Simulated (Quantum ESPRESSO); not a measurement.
YbS:

```
Yb S
1.0
     0.00000    2.83850    2.83850
     2.83850    0.00000    2.83850
     2.83850    2.83850    0.00000
Yb S
1 1
Direct
  0.50000 0.50000 0.50000
  0.00000 0.00000 0.00000
```

```yaml
Program: Quantum ESPRESSO 7.5
Task: single point
Functional: PBE
Potentials_or_basis: SSSP 1.3 efficiency PBE
Cutoff: 748 eV
Density_cutoff: 5987 eV
k_mesh: 8 × 8 × 8
Occupations: fermi-dirac, width 0.05 eV
Spin: collinear spin, ferromagnetic start
Starting_moments: "[1.0, 0.0] μB"
```

On this cell: pressure -3.7 GPa; largest force zero by symmetry; net moment 0.00 μB per cell; band gap on the k mesh none (metal or under the smearing width).

The same run follows on a disturbed copy (atoms moved at random, drawn with an rms of 0.05 Å):

```xyz
2
Lattice="0.0000 2.8385 2.8385 2.8385 0.0000 2.8385 2.8385 2.8385 0.0000" Properties=species:S:1:pos:R:3 pbc="T T T"
Yb    2.8263    2.8222    2.8574
S    -0.0385    0.0244    0.0190
```

What does the disturbed cell give?

The energy (extrapolated to zero smearing) moves by +2.1 meV/atom; pressure -3.6 GPa; largest force 0.177 eV/Å; net moment 0.00 μB per cell; band gap on the k mesh none (metal or under the smearing width).

Forces on the atoms (eV/Å):
```
Yb  -0.096  0.149  0.000
S    0.096 -0.149  0.000
```

Stress tensor (GPa, compression positive):
```
-3.61  0.01  0.00
 0.01 -3.53  0.00
 0.00  0.00 -3.67
```

Caveats: spin-orbit coupling is left out, which moves the levels of the heavy elements; without U or exact exchange the f levels are misplaced, which can close gaps and shift moments and volumes.

Of two timed runs behind this (PBE single point; inputs of 2 atoms), the shorter needed 76 s of wall time and the longer 4.5 min, on 2 MPI ranks of AMD EPYC 7R13 (Zen 3). Launch command: `OMP_NUM_THREADS=1 mpirun -n 2 pw.x -nk 2 -in pw.in > pw.out`. The hosts were shared with other jobs, which can slow a run.
